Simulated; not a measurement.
## K2CaC2O6 — field gradients at the nuclei

The cell is an entry of the Crystallography Open Database (COD), atoms as given.

Space group R-3m:H (No. 166); a = 5.3870, c = 18.1600 Å, γ = 120.00°.

```csv
site,Wyckoff,site symmetry,x,y,z
K,6c,3m,0.0000,0.0000,0.2091
Ca,3a,-3m,0.0000,0.0000,0.0000
C,6c,3m,0.0000,0.0000,0.5894
O,18h,.m,0.1376,0.8624,0.5874
```

One atom of each set is listed; the run and its k-mesh use a cell of 11 atoms with edges of 6.81, 6.81, 6.81 Å.

The numbers come from a DFT calculation (PBE, plane waves and PAW, scalar-relativistic, 420 eV cutoff, Γ-centred 5×5×5 k-points, Fermi–Dirac smearing 0.02 eV).

C_Q = eQV_zz/h, which is 24.18 MHz for Q = 1 b and V_zz = 10²¹ V/m²; η = (V_xx − V_yy)/V_zz.

39K: I = 3/2, Q = 60.30 mb; ⁴³Ca: I = 7/2, Q = -40.80 mb; ¹⁷O: I = 5/2, Q = -25.58 mb. Quadrupole moments are those of Pyykkö's year-2017 table.

(1) Give the quadrupolar parameters of the distinct sites.

## Answers

(1) 

| site | atoms | first shell | V_xx, V_yy, V_zz (10²¹ V/m²) | η | C_Q (MHz) |
| --- | --- | --- | --- | --- | --- |
| K | 2 | 9 O at 2.83–2.98 Å | -1.11, -1.11, 2.21 | 0.00 | 3.22 |
| Ca | 1 | 6 O at 2.33 Å | 0.014, 0.014, -0.029 | 0.00 | 0.028 |
| C | 2 | 3 O at 1.28 Å | -1.32, -1.32, 2.64 | 0.00 | – |
| O | 6 | 1 C at 1.28 Å; also 1 Ca at 2.33 Å, 3 K at 2.83–2.98 Å | 0.050, 11.76, -11.80 | 0.99 | 7.30 |

An axis of threefold or higher order runs through K, Ca and C, so V_zz lies along it and η is zero.

C has no stable isotope with a ground-state quadrupole moment in the table, so no C_Q is given.

At this cell the principal stresses reach 5 GPa in size with PBE, which can matter for small gradients. The largest force is 0.8 eV/Å, so the atoms aren't at the calculated equilibrium and relaxing them would move these values. Where η is near 1 the sign of V_zz means little.

Hardware: 1 thread of Arm Neoverse V1 (aarch64; 8 cores open to the job, memory cap 2.5 GiB, no GPU), a shared host with a load of 0.3 a core. Wall time 13 s, CPU time 13 s, peak memory 0.5 GiB.
